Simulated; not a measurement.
Electric field gradients in Na₂PH₁₁O₈

The cell is a COD entry whose atoms were relaxed with PBE, the cell held.

Space group Pmn2_1 (No. 31); a = 7.1900, b = 6.4470, c = 9.2300 Å.

```csv
site,Wyckoff,site symmetry,x,y,z
Na1,2a,m..,0.0000,0.4937,0.3508
Na3,2a,m..,0.0000,0.5392,0.7701
H5,4b,1,0.3894,0.1792,0.0421
H9,4b,1,0.2062,0.7826,0.1427
H13,4b,1,0.2139,0.1501,0.2469
H17,4b,1,0.2520,0.1307,0.4142
H21,4b,1,0.1636,0.5505,0.1053
H25,2a,m..,0.0000,0.0990,0.8518
P,2a,m..,0.0000,0.1464,0.0020
O29,4b,1,0.1786,0.0441,0.0641
O33,4b,1,0.2282,0.6397,0.1767
O37,4b,1,0.2356,0.2325,0.3356
O41,2a,m..,0.5000,0.2708,0.0388
O43,2a,m..,0.0000,0.3839,0.0137
```

One atom of each set is listed.

Level of theory: DFT, PBE, plane waves and PAW, scalar-relativistic, 420 eV cutoff, Γ-centred 3×3×2 k-points, Fermi–Dirac smearing 0.02 eV.

V_zz is the principal component of the electric field gradient with the largest magnitude, η = (V_xx − V_yy)/V_zz and C_Q = eQV_zz/h. ν_Q = 3|C_Q|/[2I(2I − 1)].

Na-23: I = 3/2, Q = 104.0 mb; 2H: I = 1, Q = 2.858 mb; O-17: I = 5/2, Q = -25.58 mb. Nuclear quadrupole moments: year-2017 set (Pyykkö).

| site | atoms | first shell | C_Q (MHz) | η | ν_Q (MHz) |
| --- | --- | --- | --- | --- | --- |
| Na1 | 2 | 5 O at 2.31–2.48 Å | -1.83 | 0.98 | 0.913 |
| Na3 | 2 | 6 O at 2.43–2.48 Å | 1.10 | 0.73 | 0.549 |
| H5 | 4 | 1 O at 0.99 Å; also 1 O at 1.76 Å | 0.220 | 0.12 | 0.331 |
| H9 | 4 | 1 O at 0.99 Å; also 1 O at 1.85 Å | 0.236 | 0.12 | 0.354 |
| H13 | 4 | 1 O at 0.99 Å; also 1 O at 1.84 Å | 0.230 | 0.12 | 0.345 |
| H17 | 4 | 1 O at 0.99 Å; also 1 O at 1.85 Å | 0.237 | 0.12 | 0.356 |
| H21 | 4 | 1 O at 0.99 Å; also 1 O at 1.80 Å | 0.224 | 0.13 | 0.336 |
| H25 | 2 | 1 P at 1.42 Å | 0.110 | 0.00 | 0.166 |
| O29 | 4 | 1 P at 1.55 Å; also 4 H at 1.76–1.85 Å | -4.72 | 0.25 | 0.708 |
| O33 | 4 | 2 H at 0.99 Å, angle 105°; also 2 Na at 2.43–2.48 Å | 8.24 | 0.83 | 1.24 |
| O37 | 4 | 2 H at 0.99 Å, angle 106°; also 2 Na at 2.39–2.48 Å | 8.24 | 0.82 | 1.24 |
| O41 | 2 | 2 H at 0.99 Å, angle 107°; also 2 Na at 2.31–2.46 Å | 7.81 | 0.85 | 1.17 |
| O43 | 2 | 1 P at 1.53 Å; also 2 H at 1.80 Å, 2 Na at 2.46–3.19 Å | -4.92 | 0.07 | 0.738 |

At H5, H9, H13, H17 and H21 V_zz points along its bond to O (within 2°) in each case. At H25, O29 and O43 V_zz points along its bond to P (within 2°) in each case.

P has no stable isotope with a ground-state quadrupole moment in the table, so these sites are left out.

The lattice is static: at room temperature water may turn and average the couplings of its hydrogen. Where η is near 1 the sign of V_zz means little.

The relaxation (8 steps) took 3.2 min of wall time (3.1 min of CPU time) and 1 GiB at its peak, on 1 thread of Intel Xeon Platinum 8488C (Sapphire Rapids) (x86_64; 16 cores open to the job, memory cap 3.0 GiB, no GPU), a shared host with a load of 0.3 a core.
